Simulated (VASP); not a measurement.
Runs of VASP 6.6.1 on YZn. It takes space group Pm-3m (No. 221, cubic). The conventional cell has a = 3.560 Å, b = 3.560 Å, c = 3.560 Å, α = 90.00°, β = 90.00°, γ = 90.00°. Y (site symmetry m-3m) has 8 Zn at 3.08 Å as nearest neighbours. Zn (site symmetry m-3m) is surrounded by 8 Y at 3.08 Å. 

```tsv
task	level	potentials or basis	spin	cell	k mesh	cutoff (eV)	smearing	optimiser	grid for exact exchange (PRECFOCK)	exchange at q = 0	k mesh for the DOS	occupations for the DOS	other keys	mesh quality	gap on the mesh (eV)	pressure (GPa)
relaxation of the atoms	LDA	VASP PAW LDA potentials, release 64 (Y_sv, Zn)	SOC, no magnetisation	atoms relaxed from: atoms moved at random, drawn with an rms of 0.02 Å	6 × 6 × 6	520	fermi-dirac 0.1 eV	vasp	-	-	-	-	IBRION = 1; POTIM = 0.2	not flagged	-	-4.5
single point	MS2	VASP PAW PBE potentials, release 64 (Y_sv, Zn)	off	as given	8 × 8 × 8	450	methfessel-paxton 0.2 eV	-	-	-	-	-	ENCUT = 450	not flagged	none	(a)
optical spectrum	r2SCAN50	VASP PAW PBE potentials, release 64 (Y_sv, Zn)	off	volume scaled by 1.08	4 × 4 × 4	520	gaussian 0.1 eV	-	Normal	default	-	-	-	coarse	none	-4.0
single point	PBE	VASP PAW PBE potentials, release 54 (Y_sv, Zn)	off	as given	8 × 8 × 8	520	gaussian 0.1 eV	-	-	-	-	-	-	not flagged	none	1.1
```

Q: Fill in the values left out.

A: (a) -0.9.

Caveats: some runs use coarse meshes; the PAW data sets were made with another functional, which shifts forces and pressure a little (some runs); spectra need much finer meshes, so this one isn't converged (some runs); independent-particle spectra lack excitons (some runs); the intraband (Drude) part of a metal's response may be missing (some runs).

A k mesh can miss the band edges, and rows without SOC leave out spin-orbit coupling on Y.

A gap of «none» marks a metal or a gap under the smearing width.

Time and hardware: 4 timed runs behind this (inputs of 2 atoms) took 24 s to 18 min of wall time each, on one MPI rank of Intel Xeon 6975P-C (Granite Rapids). Of these: PBE single point, 24 s; MS2 single point, 1.9 min; LDA relaxation with spin-orbit coupling, 7.2 min. Launch command of the longest: `mpirun -np 1 vasp_std > vasp.out`. Each time covers all that its run computed. The hosts were shared, so the times are rough.
